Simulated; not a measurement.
**CeSn3: equation of state with PBEsol**

Crystal: CeSn3.

```xyz
4
Lattice="4.7110 0.0000 0.0000 0.0000 4.7110 0.0000 0.0000 0.0000 4.7110" Properties=species:S:1:pos:R:3 pbc="T T T"
Ce    0.0000    0.0000    0.0000
Sn    2.3555    2.3555    0.0000
Sn    2.3555    0.0000    2.3555
Sn    0.0000    2.3555    2.3555
```

```
Program             : unnamed code
Task                : equation of state
Functional          : PBEsol
Potentials or basis : built-in PAW
Cutoff              : 420 eV
Density cutoff      : 1680 eV
k mesh              : 6 × 6 × 6
Occupations         : fermi-dirac, width 0.05 eV
Spin                : collinear spin, ferromagnetic start
Starting moments    : [1.0, 0.0, 0.0, 0.0] μB
```

* Equilibrium volume: 24.99 Å³/atom
* Bulk modulus: 72 GPa
* Pressure derivative of the bulk modulus: 5.9

Energy against volume, from the lowest point:
| volume (Å³/atom) | energy (meV/atom) |
| --- | --- |
| 24.570 | 1.55 |
| 25.093 | 0.00 |
| 25.616 | 3.17 |
| 26.138 | 10.52 |
| 26.661 | 21.46 |
| 27.184 | 35.42 |
| 27.707 | 52.08 |

All runs of the series together: 70 s on 2 threads of Arm Neoverse V2 (shared host).

Caveat: without U or exact exchange the f levels are misplaced, which can close gaps and shift moments and volumes. The state reached can hang on the start; a lower one may exist.
